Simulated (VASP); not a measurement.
Runs of VASP 6.6.1 on BPO4. It takes space group I-4 (No. 82, tetragonal). Conventional cell: a = 4.332 Å, b = 4.332 Å, c = 6.640 Å, α = 90.00°, β = 90.00°, γ = 90.00°. P (site symmetry -4) has 4 O at 1.54 Å as nearest neighbours. O (site symmetry 1) is surrounded by 1 B at 1.44 Å and 1 P at 1.54 Å. B (site symmetry -4) is surrounded by 4 O at 1.44 Å. 

```tsv
task	level	cell	cutoff (eV)	smearing	gap on the mesh (eV)	pressure (GPa)	relaxed volume (Å³/atom)	largest force (eV/Å)
single point	PBE	as given	520	gaussian 0.014 eV	7.48	(a)	-	(d)
relaxation of cell and atoms	PBE+D4	relaxed	600	fermi-dirac 0.05 eV	7.41	0.0	10.56	-
relaxation of cell and atoms	PBE+MBD	relaxed	600	fermi-dirac 0.05 eV	7.43	0.2	10.65	0.01
relaxation of cell and atoms	PBEsol+D3(BJ)	relaxed	600	fermi-dirac 0.05 eV	7.41	-0.1	10.36	0.01
relaxation of cell and atoms	PBE+D3	relaxed	600	fermi-dirac 0.05 eV	(c)	0.0	10.65	-
relaxation of cell and atoms	PBE+rVV10	relaxed	600	fermi-dirac 0.05 eV	7.24	0.0	10.67	0.01
relaxation of cell and atoms	PBE+D3(BJ)	relaxed	600	fermi-dirac 0.05 eV	(b)	0.1	10.55	-
relaxation of cell and atoms	PBEsol+D3	relaxed	600	fermi-dirac 0.05 eV	7.40	0.0	10.36	0.01
relaxation of cell and atoms	PBE+TS	relaxed	600	fermi-dirac 0.05 eV	7.39	0.0	10.64	-
```

Alike in all rows: potentials or basis VASP PAW PBE potentials, release 64 (P, O, B); no spin polarisation; k mesh 9 × 9 × 9.

**Question.** Estimate the missing entries.

**Answer.** (a) 7.7; (b) 7.42; (c) 7.38; (d) 1.42.

Caveats: an odd mesh through Γ misses points on the zone boundary, where band edges often lie; the PAW data sets were made with another functional, which shifts forces and pressure a little (some runs); forces of over 1 eV/Å show positions far from the minimum, so gaps and moduli don't describe the material at rest (some runs).

Timing: 9 timed runs behind this (inputs of 6 atoms) took 1.8 to 18 min of wall time each (median 13 min), on one MPI rank of Intel Xeon 6975P-C (Granite Rapids). Among them: PBE single point, 1.8 min; PBE+D3 cell relaxation, 9.1 min; PBE+D3(BJ) cell relaxation, 12 min; PBE+D4 cell relaxation, 13 min; PBEsol+D3(BJ) cell relaxation, 13 min; PBEsol+D3 cell relaxation, 16 min. Launch command: `mpirun -np 1 vasp_std > vasp.out`. This isn't a like-for-like benchmark. The hosts were shared, so the times are rough.
